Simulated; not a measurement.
Sb, DFT, r2SCAN, all-electron LAPW, scalar-relativistic, run on 1 thread of Intel(R) Xeon(R) Platinum 8488C (Sapphire Rapids) on a shared host.

The cell is the one relaxed in the Materials Project (mp-80), not relaxed further here; entries there can be hypothetical. The listed cell was then made from it by scaling, straining or moving an atom.

Command: `dft run input.yaml --threads 1 --pin off --max-ram 2048MiB --backend cpu --events-out ev --progress --plain --runs-dir out`

```yaml
crystal:
  lattice:
    - [3.3822570843, 0.0, 0.0]
    - [-1.6911285421, 2.9291205571, 0.0]
    - [0.0, 0.0, 5.5153706395]
  atoms:
    - { symbol: Sb, position: [0.3333333333, 0.6666666667, 0.25] }
    - { symbol: Sb, position: [0.6666666667, 0.3333333333, 0.75] }
kpoints:
  mp_grid: { grid: [13, 13, 7] }
scf:
  occupations: { method: fermi_dirac, width: 0.05 }
hamiltonian:
  xc: r2scan
  pseudopotentials: { kind: all_electron, lapw: { basis_error: 0.00025 } }
output:
  forces: true
  stress: true
  eigenvalues: true
```

How large is the problem that the program sets up?

84 irreducible k-points, 313 plane waves at Γ, 28 bands.

About how long does it take, and how much memory does it use?

17 s of wall time for 8 SCF iterations, with a peak of 0.57 GiB. Times on shared machines scatter by tens of per cent.

And the same cell and mesh by PAW with the default files, asked for forces, stress, eigenvalues, efg, on the same hardware?

7.2 s, peak memory 0.56 GiB.
